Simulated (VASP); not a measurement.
Set up this calculation in VASP 6.6.1, as the native input.

```yaml
Task: single point
Functional: PBE
Potentials_or_basis: VASP PAW PBE potentials, release 64 (Tl_d_GW, Br_GW)
Cutoff: 450 eV
k_mesh: 3 × 3 × 3
Occupations: gaussian, width 0.02 eV
Spin: no spin polarisation
Further_INCAR_settings: ALGO = Normal; EDIFF = 1e-07; NBANDS = 18
```

The structure of TlBr lies in POSCAR:

```
TlBr
1.0
    3.9800000000      0.0000000000      0.0000000000
    0.0000000000      3.9800000000      0.0000000000
    0.0000000000      0.0000000000      3.9800000000
Tl Br
1 1
Direct
    0.0000000000      0.0000000000      0.0000000000
    0.5000000000      0.5000000000      0.5000000000
```

These files were run (other wordings do the same):

INCAR

```
SYSTEM = TlBr
PREC = Accurate ; ENCUT = 450
EDIFF = 1E-7 ; ISMEAR = 0
SIGMA = 0.02 ; LREAL = .False.
LASPH = .True. ; NELM = 60
ALGO = Normal ; ISIF = 2
LWAVE = .False. ; LCHARG = .True.
GGA = PE ; LELF = .True.
LVHAR = .True. ; NBANDS = 18
```

KPOINTS

```
regular mesh
0
Gamma
  3 3 3
  0 0 0
```

Potentials or basis: VASP PAW PBE potentials, release 64 (Tl_d_GW, Br_GW).

Command:

```console
$ cat potpaw_PBE.64/Tl_d_GW/POTCAR potpaw_PBE.64/Br_GW/POTCAR > POTCAR
$ mpirun -np 1 vasp_std > vasp.out
```

Results of the run:

```yaml
Pressure: 1.0 GPa
Band_gap_on_the_k_mesh: 3.63 eV, direct
```

Caveat: the k mesh is coarse (spacing up to 0.53 Å⁻¹), so the values aren't converged; spin-orbit coupling is left out, which as a rule narrows the gap of such compounds by several tenths of an eV; an odd mesh through Γ misses points on the zone boundary, where band edges often lie.

Wall time 9.1 s on 1 thread of Intel(R) Xeon(R) Platinum 8259CL CPU @ 2.50GHz (Skylake/Cascade Lake), on a shared host, peak memory 0.16 GiB.
